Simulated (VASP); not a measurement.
Crystal: Si.

```
CELL_PARAMETERS angstrom
0.00000 2.71356 2.71356
2.71356 0.00000 2.71356
2.71356 2.71356 0.00000
ATOMIC_POSITIONS crystal
Si 0.75000 0.75000 0.75000
Si 0.50000 0.50000 0.50000
```

- Program: VASP 6.6.1
- Task: relaxation of cell and atoms
- Functional: PBE
- Potentials or basis: VASP PAW PBE potentials, release 64 (Si)
- Cutoff: 600 eV
- k mesh: 10 × 10 × 10
- Occupations: gaussian, width 0.03 eV
- Spin: no spin polarisation

At the start: pressure 2.1 GPa; volume 19.98 Å³/atom.

**Question.** Where does the relaxation end?

**Answer.** Over 3 steps the energy falls by 3.0 meV/atom and the volume is 20.44 Å³/atom (+2.3 %); space group Fd-3m (No. 227, to 0.05 Å).

The path:
```csv
step,energy change (eV),largest force (eV/Å),pressure (GPa),volume (Å³)
1,0.0000,0.0000,2.15,39.96
2,-0.0033,0.0000,-1.34,41.53
3,-0.0060,0.0000,0.01,40.89
```

Final structure:
```xyz
2
Lattice="0.0000 2.7343 2.7343 2.7343 0.0000 2.7343 2.7343 2.7343 0.0000" Properties=species:S:1:pos:R:3 pbc="T T T"
Si    4.1014    4.1014    4.1014
Si    2.7343    2.7343    2.7343
```

Run time: the PBE cell relaxation behind this (2 atoms in its input) took 13 s (wall time) on one MPI rank of Intel Xeon 6975P-C (Granite Rapids). Launch command: `mpirun -np 1 vasp_std > vasp.out`. The host was shared, so the time is rough.
